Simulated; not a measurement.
# EuSe (Pm-3m): the volume from the results

The reference geometry is a structure from the Materials Project; nothing is relaxed.

Functional, mesh and filling: PBEsol, 9×9×9 k mesh, Fermi–Dirac smearing of 0.08 eV. PAW means the program on its default frozen-core files. Site moments are integrated in spheres about the atoms.

The run was typed so:

```yaml
crystal:
  lattice:
    - [3.776022, 0.0, 0.0]
    - [0.0, 3.776022, 0.0]
    - [0.0, 0.0, 3.776022]
  atoms:
    - { symbol: Eu, position: [0.0, 0.0, 0.0], spin: 7.0 }
    - { symbol: Se, position: [0.5, 0.5, 0.5] }
magnetization:
  spin_polarized: true
kpoints:
  mp_grid: { grid: [9, 9, 9] }
scf:
  occupations: { method: fermi_dirac, width: 0.08 }
hamiltonian:
  xc: pbesol
  pseudopotentials: { kind: paw }
output:
  forces: true
  stress: true
  eigenvalues: true
  populations: true
  write_density: true
  write_potential: true
  elf: true
  volumetric_format: npy
```

Command: `dft run input.yaml --threads 1 --pin off --max-ram 3072MiB --backend cpu --events-out ev --progress --plain --runs-dir out`

The cell is scaled evenly, and every run starts from the same moments. Some of the runs:

```tsv
V/V₀	cell moment (μB)	largest site moment (μB)	F − F(V₀) (meV/atom)	pressure (GPa)
0.8	6.97	6.76	24	8.5
0.96	7.00	6.85	-26	-3.0
1.1	7.00	6.90	100	-7.1
```

Q: Another run of the series gave cell moment (μB) = 6.99, largest site moment (μB) = 6.80, F − F(V₀) (meV/atom) = -32, pressure (GPa) = 2.9. At which V/V₀ was it made?
A. 0.92
B. 0.66
C. 1.04
D. 0.86
E. 0.74
F. 1.25

A: D. V/V₀ = 0.86.

Q: Another run of the series gave cell moment (μB) = 7.00, largest site moment (μB) = 6.94, F − F(V₀) (meV/atom) = 304, pressure (GPa) = -8.8. At which V/V₀ was it made?
A. 0.74
B. 1.25
C. 0.92
D. 1.04
E. 0.66
F. 0.86

A: B. V/V₀ = 1.25.

The whole series:

| V/V₀ | cell moment (μB) | largest site moment (μB) | F − F(V₀) (meV/atom) | pressure (GPa) |
| --- | --- | --- | --- | --- |
| 0.66 | 6.92 | 6.64 | 477 | 33.8 |
| 0.74 | 6.95 | 6.72 | 148 | 16.6 |
| 0.8 | 6.97 | 6.76 | 24 | 8.5 |
| 0.86 | 6.99 | 6.80 | -32 | 2.9 |
| 0.92 | 7.00 | 6.83 | -40 | -1.1 |
| 0.96 | 7.00 | 6.85 | -26 | -3.0 |
| 1 | 7.00 | 6.87 | 0 | -4.5 |
| 1.04 | 7.00 | 6.88 | 35 | -5.8 |
| 1.1 | 7.00 | 6.90 | 100 | -7.1 |
| 1.25 | 7.00 | 6.94 | 304 | -8.8 |

The PAW files were made with PBE; the program remakes their cores once for the run's functional and then keeps them frozen. Without U a semilocal functional puts the f levels too near the Fermi level, which can change moments and the order of magnetic states; site and cell moments are spin moments. Under strong compression frozen cores are worth checking against an all-electron run. Spin–orbit coupling is left out although heavy atoms are present. With open f shells a run can end in a state that isn't the lowest. None of this fixes the real material's magnetic order: only patterns that fit the cell were computed, at zero temperature, with a functional that can overstate moments.

Run times: 10 timed runs behind this (inputs of 2 atoms) took 4.6 to 9.6 s of wall time each (median 6.9 s), on one thread of Intel Xeon Platinum 8488C (Sapphire Rapids). The hosts were shared with other jobs. The program was a development build.
